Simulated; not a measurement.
# KBr (Fm-3m): notebook

One crystal, KBr, is run at these levels: r2SCAN, BPBE, PBE; tasks: Born charges and dielectric tensor, band structure, single point, equation of state.

Everything below comes from runs of the program. Logs are shortened: lines on timing, memory, paths and dates and some standing lists are left out, and cuts for length are marked.

**What was measured.**

From a printed reference work, monograph, for a bulk crystal of KBr: high-frequency dielectric constant 2.36.

The results are compared with them further down.

### 1 Starting point

The structure is cubic, space group Fm-3m (No. 225). The conventional cell has a = 6.600 Å, b = 6.600 Å, c = 6.600 Å, α = 90.00°, β = 90.00°, γ = 90.00°. Br (site symmetry m-3m) is surrounded by 6 K at 3.30 Å. Around K (site symmetry m-3m) lie 6 Br at 3.30 Å.

### 2 Born charges and dielectric tensor, r2SCAN

Input file input.yaml:

```yaml
crystal:
  lattice:
    - [0.0, 3.3, 3.3]
    - [3.3, 0.0, 3.3]
    - [3.3, 3.3, 0.0]
  atoms:
    - { symbol: Br, position: [0.5, 0.5, 0.5] }
    - { symbol: K, position: [0.0, 0.0, 0.0] }
hamiltonian:
  xc: r2scan
  pseudopotentials: { kind: paw }
kpoints:
  mp_grid: { grid: [7, 7, 7] }
scf:
  occupations: { method: fixed }
output:
  eigenvalues: true
dielectric:
  method: response
```

Potentials or basis: built-in PAW.

Launch:

```bash
> dft run input.yaml --threads 2 --pin off --max-ram 5120MiB --backend cpu --events-out ev --progress --plain --runs-dir out
```

What it wrote:

```text
Warning: RAYON_NUM_THREADS=2 ignored (pool sized by the plan → 2); use --threads N
Engine: dft, aarch64-unknown-linux-gnu
Pseudopotentials: kind: paw
Pseudopotential: Br, paw, valence charge 7, recommended cutoff 500 eV (meta_gga), Br.paw
Pseudopotential: K, paw, valence charge 9, recommended cutoff 500 eV (meta_gga), K.paw
Functional definition: r2SCAN
  parameter k0 = 0.174
  parameter k1 = 0.065
  parameter a1 = 4.9479
  exchange = r2scan_x(k0 = k0, k1 = k1, a1 = a1)
  correlation = r2scan_c
Crystal: 2 atoms, lattice volume = 71.874 Å³
Basis set: ecut = 500 eV, 1837 PW (Γ), exchange–correlation on 144×144×144 points (64 copies of the dense FFT grid, shifted against one another)
Bands: 12, of which v1, the nominal top of the filled ones, is band 8 counted from 1 (7 counted from 0)
Symmetry: 48 space group operations
k-points: 40 of 343 (irreducible under 8 space group operations, time reversal used)
Non-local potential: Br, projectors of the file, l = 0: 2, l = 1: 2, l = 2: 2
Non-local potential: K, projectors of the file, l = 0: 3, l = 1: 2, l = 2: 2
PAW form: soft (Blöchl's): semilocal exchange-correlation on the pseudo side does not see the compensation charge
PAW frozen core: Br, regenerated for the run's functional (the file was generated under x = pbe(κ = 0.804, μ = 0.2195149727645171), c = pbe(β = 0.06672455060314922))
PAW frozen core: K, regenerated for the run's functional (the file was generated under x = pbe(κ = 0.804, μ = 0.2195149727645171), c = pbe(β = 0.06672455060314922))
PAW one-centre angular grid: Br, 302 points (default); XC on 160 Gauss nodes
PAW one-centre angular grid: K, 302 points (default); XC on 160 Gauss nodes
Initial density: superposition of atomic densities (neutral atoms: chi_scale 0, normalization atom), corrected by the library's trained network
Initial wavefunctions: pseudopotential atomic-orbital guess
Functional: x = r2scan, c = r2scan; τ floored in thin density (d = 2e-4 eV/Å³)
SCF iter   1: F=—  HF=-4339.299408 eV  |F-HF|=—  |Δ(HF+E_count)|=         —  Δρ=2.47e-3  dr2=3.30e-3  dr2_τ=2.33e-3  ethr=1.77e-3  ⟨swp⟩=5.6  Hψ=2694  notcnv=0  defer=66
preconditioner: auto → none  [insulator: Δε(μ)=5.160 eV  Ē_g=15.676 eV  n_scr=14 (ndim 8)  ℏωp=16.4 eV  f_vac=0.061  ε∞_Penn≈2.1]
SCF iter   2: F=—  HF=-4339.313096 eV  |F-HF|=—  |Δ(HF+E_count)|=   1.37e-2  Δρ=1.03e-3  dr2=2.62e-4  dr2_τ=6.10e-5  ethr=2.06e-5  ⟨swp⟩=3.0  Hψ=1258  notcnv=0  defer=78
SCF iter   3: F=—  HF=-4339.313211 eV  |F-HF|=—  |Δ(HF+E_count)|=   1.15e-4  Δρ=3.75e-4  dr2=3.65e-5  dr2_τ=4.85e-6  ethr=1.64e-6  ⟨swp⟩=2.5  Hψ=860  notcnv=0  defer=78
SCF iter   4: F=—  HF=-4339.313231 eV  |F-HF|=—  |Δ(HF+E_count)|=   2.05e-5  Δρ=5.71e-5  dr2=6.81e-7  dr2_τ=4.83e-7  ethr=2.28e-7  ⟨swp⟩=2.5  Hψ=798  notcnv=0  defer=72
SCF iter   5: F=—  HF=-4339.313231 eV  |F-HF|=—  |Δ(HF+E_count)|=   5.07e-8  Δρ=6.07e-6  dr2=1.18e-8  dr2_τ=3.77e-9  ethr=4.26e-9  ⟨swp⟩=2.0  Hψ=776  notcnv=0  defer=6
SCF iter   6: F=—  HF=-4339.313231 eV  |F-HF|=—  |Δ(HF+E_count)|=   2.98e-8  Δρ=5.53e-7  dr2=2.60e-10  dr2_τ=2.30e-11  ethr=7.37e-11  ⟨swp⟩=2.0  Hψ=799  notcnv=0  defer=7
SCF iter   7: F=-4339.313231 eV  HF=-4339.313231 eV  |F-HF|=1.82e-12  |Δ(HF+E_count)|=  5.46e-12  Δρ=4.68e-8  dr2=8.68e-13  dr2_τ=1.78e-13  ethr=1.00e-12  ⟨swp⟩=5.1  Hψ=2160  notcnv=0
SCF 1 converged in 7 iterations: F = -4339.313231 eV  dr2 = 8.68e-13
NSCF: frozen V_eff on 5 k-points
DFPT response loops at Γ: preconditioner auto → none (the input reference at scf.mixing.eps_inf says where Resta's filter doesn't serve); β = 0.50; Broyden in place of MSR1
SCF converged after 7 iterations
Free energy (F): -4339.313231 eV
Harris-Foulkes:  -4339.313231 eV  (|F-HF|=1.82e-12)
Internal energy: -4339.313231 eV  (E = F + TS)
E sigma→0 (E₀):  -4339.313231 eV
Fermi energy:    0.664564 eV
--- Per-component energies (eV) ---
  E_band       = -144.458778
  E_kinetic    = 388.911833
  E_local      = -838.300160  (includes V_loc(G=0)·N_el)
  E_nonlocal   = 82.401858
  E_hartree    = 271.717234
  E_xc         = -385.721251
  E_vxc        = -302.352846  (∫ρ·V_xc dr)
  E_paw        = -3057.982518  (= ΣΔE_a)
  E_vpaw       = -35.695396  (= ΣTr[D̂ρ^β])
  E_aug_tail   = -0.000003  (compensation charges beyond the density's cutoff)
  E_vtau       = 17.141486  (kinetic-family band-sum trace: ∫τ·v_τ [+ j·A + Jᵃ·Aᵃ] dr)
  E_ewald      = -799.985846
  E_core_change = -0.354379  (= ΣΔE_core)
  E_smearing   = -0.000000  (= −TS)
  E_closure    = -0.000000  (closes the sum)
  Σ components = -4339.313231   (vs F -4339.313231, Δ=0.00e0)
--- Band table (eV; the first three rows and the last of 40) ---
  k-point 0: bands = ["-28.1466", "-12.0506", "-10.8526", "-10.8526", "-10.8526", "0.6646", "0.6646", "0.6646", "5.7416", "8.8995", "8.8995", "8.8995"]
  k-point 1: bands = ["-28.1455", "-12.0855", "-10.8535", "-10.8535", "-10.8032", "0.3921", "0.5984", "0.5984", "6.2373", "8.7439", "9.1500", "9.1500"]
  k-point 2: bands = ["-28.1432", "-12.1558", "-10.8556", "-10.8556", "-10.6997", "-0.1155", "0.4569", "0.4569", "7.2106", "8.8075", "9.8385", "9.8385"]
  k-point 39: bands = ["-28.1395", "-12.0529", "-10.9190", "-10.8954", "-10.7565", "-0.0057", "0.0344", "0.2473", "8.2560", "9.0104", "9.8552", "10.5412"]
--- Dielectric response (ions clamped): 1 representative field direction + reference, on 40 of 343 k-points (Σ response iterations 7) ---
  k mesh reduced under 8 symmetry operations, with k and −k counted as one. Each operation leaves every solved perturbation unchanged. A smaller set is not considered because the run solves the response to a homogeneous field
  ε∞ (high-frequency dielectric tensor):
        2.449274    -0.000000     0.000000
        0.000000     2.449274    -0.000000
       -0.000000     0.000000     2.449274
  Born effective charges Z* (e; rows j = field, columns β = displacement):
    site 0:
        -1.10584   -0.00000    0.00000
         0.00000   -1.10584   -0.00000
         0.00000    0.00000   -1.10584
    site 1:
         1.10584    0.00000   -0.00000
         0.00000    1.10584    0.00000
         0.00000   -0.00000    1.10584
  Z* charge neutrality: 2.096e-4 e pre-enforcement
  k-mesh period / interband length: 32.7 Å / 1.32 Å = 24.68 at k = (0.0000, 0.0000, 0.0000), direct gap 5.077 eV — 14 or more, which is no proof of convergence
```

It took 13 s on 2 threads of Arm Neoverse V1, shared host; peak memory 0.93 GiB.

Results:

```yaml
Free_energy: -4339.3132 eV
Band_gap_on_the_k_mesh: 5.08 eV, direct
Electronic_dielectric_tensor_diagonal: 2.45
Born_charges_mean_of_the_diagonal: Br -1.11; K +1.11 e
```

Electronic dielectric tensor:
```
2.45 0.00 0.00
0.00 2.45 0.00
0.00 0.00 2.45
```

Born effective charge tensors (e):
atom 1, Br
```
-1.11  0.00  0.00
 0.00 -1.11  0.00
 0.00  0.00 -1.11
```
atom 2, K
```
1.11 0.00 0.00
0.00 1.11 0.00
0.00 0.00 1.11
```

Caveat: odd divisions of the mesh miss points on the zone boundary, where band edges often lie, so the gap on the mesh can be too wide; the PAW data sets come from PBE, with cores solved anew for the run's functional, which leaves a small shift of forces and pressure.

### 3 Band structure, BPBE

Input file input.yaml:

```yaml
crystal:
  lattice:
    - [0.0, 3.3, 3.3]
    - [3.3, 0.0, 3.3]
    - [3.3, 3.3, 0.0]
  atoms:
    - { symbol: Br, position: [0.5, 0.5, 0.5] }
    - { symbol: K, position: [0.0, 0.0, 0.0] }
hamiltonian:
  xc: { exchange: b88, correlation: pbe }
  pseudopotentials: { kind: paw }
kpoints:
  mp_grid: { grid: [7, 7, 7] }
  band_path:
    path:
      - [[0.0, 0.0, 0.0], [0.5, 0.0, 0.5], [0.5, 0.25, 0.75], [0.375, 0.375, 0.75], [0.0, 0.0, 0.0], [0.5, 0.5, 0.5], [0.625, 0.25, 0.625], [0.5, 0.25, 0.75], [0.5, 0.5, 0.5], [0.375, 0.375, 0.75]]
      - [[0.625, 0.25, 0.625], [0.5, 0.0, 0.5]]
    npoints: 14
scf:
  occupations: { method: fermi_dirac, width: 0.05 }
  n_extra_bands: 6
output:
  forces: true
  stress: true
  eigenvalues: true
  fatbands: true
```

Potentials or basis: built-in PAW.

Launch:

```bash
> dft run input.yaml --threads 2 --pin off --max-ram 5120MiB --backend cpu --events-out ev --progress --plain --runs-dir out
```

What it wrote:

```text
Warning: RAYON_NUM_THREADS=2 ignored (pool sized by the plan → 2); use --threads N
scf.n_extra_bands = 6 over 8 filled bands (N_el = 16.0): the run solves 14 bands
[... 2 set-up lines as earlier in the session ...]
Pseudopotential: Br, paw, valence charge 7, recommended cutoff 420 eV (normal), Br.paw
Pseudopotential: K, paw, valence charge 9, recommended cutoff 420 eV (normal), K.paw
Functional definition: unnamed
  exchange = b88_x
  correlation = pbe_c
Crystal: 2 atoms, lattice volume = 71.874 Å³
Basis set: ecut = 420 eV, 1411 PW (Γ), exchange–correlation on 64×64×64 points (8 copies of the dense FFT grid, shifted against one another)
Bands: 14, of which v1, the nominal top of the filled ones, is band 8 counted from 1 (7 counted from 0)
[... 1 set-up line as earlier in the session ...]
Space group: Fm-3m (ITA 225), of the structure as read, at distance tolerance 4.2e-5 Å
k-points: 20 of 343
[... 2 set-up lines as earlier in the session ...]
[... 31 lines left out ...]
  E_xc         = -402.501097
  E_vxc        = -270.795892  (∫ρ·V_xc dr)
  E_paw        = -3043.047648  (= ΣΔE_a)
  E_vpaw       = -40.676622  (= ΣTr[D̂ρ^β])
  E_aug_tail   = -0.000004  (compensation charges beyond the density's cutoff)
  E_ewald      = -799.985846
  E_core_change = -0.024637  (= ΣΔE_core)
  E_smearing   = -0.000000  (= −TS)
  E_closure    = 0.000000  (closes the sum)
  Σ components = -4340.674985   (vs F -4340.674985, Δ=0.00e0)
--- Forces (eV/Å), atoms counted from 1 ---
  atom   1  Br     0.00000000    -0.00000000     0.00000000
  atom   2  K     -0.00000000     0.00000000    -0.00000000
  max |Σ_I F_I| component: 1.94e-29 eV/Å
--- Stress (GPa, compression-positive) ---
        1.095063      -0.000000       0.000000
       -0.000000       1.095063       0.000000
        0.000000      -0.000000       1.095063
  P = ⅓ Tr σ = 1.0951 GPa (10.951 kbar)
--- Band table (eV; the first three rows and the last of 20) ---
  k-point 0: bands = ["-26.7369", "-11.2301", "-10.2181", "-10.2181", "-10.2181", "1.0607", "1.0607", "1.0607", "5.6519", "8.7656", "8.7656", "8.7656", "9.5271", "9.5271"]
  k-point 1: bands = ["-26.7359", "-11.2699", "-10.2191", "-10.2191", "-10.1653", "0.7881", "0.9947", "0.9947", "6.1443", "8.6566", "9.0037", "9.0037", "9.7902", "9.7902"]
  k-point 2: bands = ["-26.7335", "-11.3479", "-10.2213", "-10.2213", "-10.0575", "0.2885", "0.8537", "0.8537", "7.1308", "8.7455", "9.6560", "9.6560", "10.4992", "10.4992"]
  k-point 19: bands = ["-26.7299", "-11.2469", "-10.2828", "-10.2597", "-10.1157", "0.4020", "0.4496", "0.6499", "8.2431", "8.9742", "9.5092", "10.1647", "11.5517", "11.5773"]
```

bands.tsv:

```text
# k_distance	band_0	band_1	band_2	band_3	band_4	band_5	band_6	band_7	band_8	band_9	band_10	band_11	band_12	band_13
# fermi_ev = 3.423111
# lock_threshold_ev = 1e-12
# [0, 0, 0] at k_distance = 0.000000
[... 154 lines left out ...]
6.014895	-30.152925	-14.568486	-13.727451	-13.675099	-13.664152	-3.147773	-2.679953	-2.647796	3.707621	5.048983	7.066124	7.147329	7.285093	8.370099
6.038937	-30.152927	-14.563797	-13.728031	-13.675545	-13.669309	-3.152049	-2.663932	-2.645633	3.677339	5.011594	7.043508	7.211665	7.304380	8.389324
6.062978	-30.152928	-14.560374	-13.728447	-13.675867	-13.673070	-3.155111	-2.652258	-2.644054	3.655431	4.984787	7.027315	7.261699	7.318231	8.403022
6.087020	-30.152929	-14.558290	-13.728698	-13.676060	-13.675357	-3.156951	-2.645158	-2.643096	3.642171	4.968670	7.017588	7.293740	7.326573	8.411217
6.111062	-30.152929	-14.557588	-13.728781	-13.676125	-13.676125	-3.157564	-2.642774	-2.642774	3.637733	4.963295	7.014348	7.304809	7.329366	8.413945
```

Run time: 3.1 s. Hardware: 2 threads of Arm Neoverse V1, shared host; peak memory 0.33 GiB.

Results:

- Free energy: -4340.6750 eV
- Pressure: 1.1 GPa
- Band gap on the k mesh: 4.59 eV, direct
- Band gap along the path: 4.59 eV, direct

Levels at the corners of the path, in eV from the valence-band top:
```csv
point,band 4,band 5,band 6,band 7,band 8,band 9,band 10,band 11,band 12,band 13
Γ,-11.28,-11.28,0.00,0.00,0.00,4.59,7.70,7.70,7.70,8.47
X,-11.31,-11.31,-0.80,-0.28,-0.28,6.00,7.33,9.38,9.67,9.69
W,-11.34,-11.18,-0.57,-0.57,-0.53,7.52,7.52,8.37,9.06,10.75
K,-11.30,-11.20,-0.68,-0.63,-0.33,6.72,8.28,8.60,9.22,9.99
Γ,-11.28,-11.28,0.00,0.00,0.00,4.59,7.70,7.70,7.70,8.47
L,-11.28,-11.03,-1.15,-0.33,-0.33,6.73,8.37,9.82,9.82,10.16
U,-11.30,-11.20,-0.68,-0.63,-0.33,6.72,8.28,8.60,9.22,9.99
W,-11.34,-11.18,-0.57,-0.57,-0.53,7.52,7.52,8.37,9.06,10.75
L,-11.28,-11.03,-1.15,-0.33,-0.33,6.73,8.37,9.82,9.82,10.16
K,-11.30,-11.20,-0.68,-0.63,-0.33,6.72,8.28,8.60,9.22,9.99
U,-11.30,-11.20,-0.68,-0.63,-0.33,6.72,8.28,8.60,9.22,9.99
X,-11.31,-11.31,-0.80,-0.28,-0.28,6.00,7.33,9.38,9.67,9.69
```

Caveat: the PAW data sets come from PBE, with cores solved anew for the run's functional, which leaves a small shift of forces and pressure.

(Part 1 of 2 ends here.)
